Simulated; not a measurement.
A first try at a convergence test of the k-point mesh of HgTe, space group Cmcm, using the Python package of the program (0.2.0).

`hgte.extxyz`
```text
4
Lattice="2.992518 -3.466929 0.0 2.992518 3.466929 0.0 0.0 0.0 5.798157" Properties=species:S:1:pos:R:3 pbc="T T T"
Hg    2.99251800    1.08826901    4.34861775
Hg    2.99251800   -1.08826901    1.44953925
Te    2.99251800   -1.97482516    4.34861775
Te    2.99251800    1.97482516    1.44953925
```

`kconv.py`
```python
"""k-point test for HgTe."""

import logging
import sys
import warnings

import dft as az

logging.basicConfig(stream=sys.stdout, format="%(levelname)s %(message)s")
logger = logging.getLogger("hgte")
logger.setLevel(logging.INFO)


def main() -> None:
    warnings.simplefilter("ignore", az.DeckWarning)

    xtal = az.Crystal.from_extxyz("hgte.extxyz")

    setup = (
        xtal.calculation()
        .basis(650)
        .functional("r2scan")
        .occupations("fixed")
        .band_table()
    )

    rows = []
    for value in [0.8, 0.6, 0.5, 0.4, 0.33]:
        rep = setup.kpoints(spacing=value).run(threads=1).report
        rows.append((value, rep["free_energy_ev"] / len(rep["lattice"]["sites"]), rep["n_iterations"], rep["gap_by_band_count_ev"], rep["n_kpoints"]))

    logger.info("spacing (1/A)   F/atom (eV)    iterations  gap by band count (eV)      k-points")
    for row in rows:
        logger.info(f"{str(row[0]):>12s}  {row[1]:12.5f}  {row[2]:12d}  {row[3]:22.3f}  {row[4]:12d}")

    # the last row is the reference
    for row in rows[:-1]:
        shift = 1000 * (row[1] - rows[-1][1])
        logger.info(f"{row[0]}: {shift:+.2f} meV/atom" + ("  (within 5 meV)" if abs(shift) < 5 else ""))


if __name__ == "__main__":
    main()
```

```console
$ python kconv.py
RunWarning: iter 1: σ=0 fill of 36 bands saw a band overlap (occupied 10.2402 eV > unoccupied 8.3286 eV) — on an unconverged iterate often a transient of an unconverged empty band; one that stands at the close is told there (band_overlap_at_count); if the run [...]
RunWarning: the bands overlap at the fill by count (36 filled at each k-point of a channel): the highest filled level, 10.371960 eV at k-index 3, stands 1.9964 eV over the lowest empty one, 8.375547 eV at k-index 4, so that a fill of the lowest levels lies [...]
INFO spacing (1/A)   F/atom (eV)    iterations  gap by band count (eV)      k-points
INFO          0.8  -10411.12305             7                  -1.996             6
INFO          0.6  -10411.29668             7                  -0.832             8
INFO          0.5  -10411.26299             7                  -1.112             8
INFO          0.4  -10411.29222             7                  -1.857            14
INFO         0.33  -10411.29826             7                  -1.611            27
INFO 0.8: +175.21 meV/atom
INFO 0.6: +1.58 meV/atom  (within 5 meV)
INFO 0.5: +35.27 meV/atom
INFO 0.4: +6.04 meV/atom
```
(Warnings from the package without file and line, shortened, repeats left out.)

No error stopped it. What is wrong with the input all the same?

The fault: fixed occupations, though the bands overlap at this level of theory. The correction:

```diff
--- before
+++ after
@@ -22,4 +22,3 @@
         .functional("r2scan")
-        .occupations("fixed")
-        .band_table()
+        .occupations("fermi_dirac", width=0.05)
     )
@@ -29,7 +28,7 @@
         rep = setup.kpoints(spacing=value).run(threads=1).report
-        rows.append((value, rep["free_energy_ev"] / len(rep["lattice"]["sites"]), rep["n_iterations"], rep["gap_by_band_count_ev"], rep["n_kpoints"]))
+        rows.append((value, rep["free_energy_ev"] / len(rep["lattice"]["sites"]), rep["n_iterations"], rep["n_kpoints"]))
 
-    logger.info("spacing (1/A)   F/atom (eV)    iterations  gap by band count (eV)      k-points")
+    logger.info("spacing (1/A)   F/atom (eV)    iterations      k-points")
     for row in rows:
-        logger.info(f"{str(row[0]):>12s}  {row[1]:12.5f}  {row[2]:12d}  {row[3]:22.3f}  {row[4]:12d}")
+        logger.info(f"{str(row[0]):>12s}  {row[1]:12.5f}  {row[2]:12d}  {row[3]:12d}")
```

After the fix:

Running `python kconv.py` prints:
```text
INFO spacing (1/A)   F/atom (eV)    iterations      k-points
INFO          0.8  -10411.39706             7             6
INFO          0.6  -10411.35513             8             8
INFO          0.5  -10411.33293             6             8
INFO          0.4  -10411.34646             7            14
INFO         0.33  -10411.35575             7            27
INFO 0.8: -41.31 meV/atom
INFO 0.6: +0.63 meV/atom  (within 5 meV)
INFO 0.5: +22.83 meV/atom
INFO 0.4: +9.29 meV/atom
```

Reading the output:
- A row within the bound is followed by one outside it, so the series isn't shown to be converged.
- Spin-orbit coupling, which matters for elements this heavy, is left out.
- The structure comes from a database of computed cells and needn't be a stable or known phase.
- Shifts are counted from the finest mesh, which is itself no proven limit.
- Timing: 54 s on 1 thread of Arm Neoverse V1 (shared host), peak memory 0.81 GiB.
